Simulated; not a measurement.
## LaTe3

Computed with an electronic-structure code (plane waves, PAW, 420 eV cutoff): PBE, scalar-relativistic, no spin polarisation, 6×6×6 k-mesh, Gaussian smearing of 0.05 eV. The datasets are the program's generated set soft_2.

```cif
data_structure
_symmetry_space_group_name_H-M 'Cmcm'
_symmetry_Int_Tables_number 63
_cell_length_a 4.4378
_cell_length_b 27.8779
_cell_length_c 4.4380
_cell_angle_alpha 90.000
_cell_angle_beta 90.000
_cell_angle_gamma 90.000
_cell_volume 549.05
loop_
_atom_site_label
_atom_site_type_symbol
_atom_site_symmetry_multiplicity
_atom_site_Wyckoff_symbol
_atom_site_fract_x
_atom_site_fract_y
_atom_site_fract_z
_atom_site_occupancy
La1 La 4 c 0.00000 0.82742 0.75000 1
Te1 Te 4 c 0.50000 0.57916 0.75000 1
Te2 Te 4 c 0.50000 0.92080 0.75000 1
Te3 Te 4 c 0.00000 0.70643 0.75000 1
```

The chain of runs began from a structure of the Materials Project database, expanded in volume; all values here are this work's own. Such entries can be computed or ordered models and not known phases.

The cell above was scaled in volume, and shape and atoms were relaxed at each volume within its symmetry. Energies are counted from the cell above.

| V (Å³/atom) | ΔE (meV/atom) | P (GPa) |
| --- | --- | --- |
| 32.43 | 4.4 | 1.00 |
| 32.94 | 2.0 | 0.59 |
| 33.63 | 0.4 | 0.20 |
| 34.32 | 0.0 | 0.00 |
| 35.00 | 0.2 | -0.07 |
| 35.69 | 0.5 | -0.08 |
| 36.72 | 1.0 | -0.07 |
| 37.75 | 1.4 | -0.06 |

Question: Can a bulk modulus be trusted from these points?

Answer: No. The energies are smooth (scatter 0.12 meV/atom), but the pressures don't fall steadily as the cell grows, and the fit's B0′ of 29.5 is out of the usual range: the curve is too flat or too lopsided over this range, as for soft or weakly bound crystals, and a third-order form can't fix it.

The fit puts its minimum at 34.50 Å³/atom, 0.5 % over the cell above, so zero pressure fixes the volume only loosely here.

These numbers lack spin–orbit coupling. The structure is built of weakly bound layers, and this functional has no dispersion term, so their spacing and all that hangs on it (volume, the soft elastic constants, low modes, dielectric constants) are poorly given. The run is a metal.

Wall times with 8 atoms in the input, where recorded: PBE fixed-volume relaxation (7 runs), 57 to 86 s each; PBE single point, 77 s. They ran on 4 threads of AMD EPYC 7R43 (Zen 3). Launch command: `dft run input.yaml --threads 4 --pin off --max-ram 8192MiB --backend cpu --events-out ev --progress --plain --runs-dir out`. Each time covers all that its run computed. The hosts were shared with other jobs. The program was a development build.
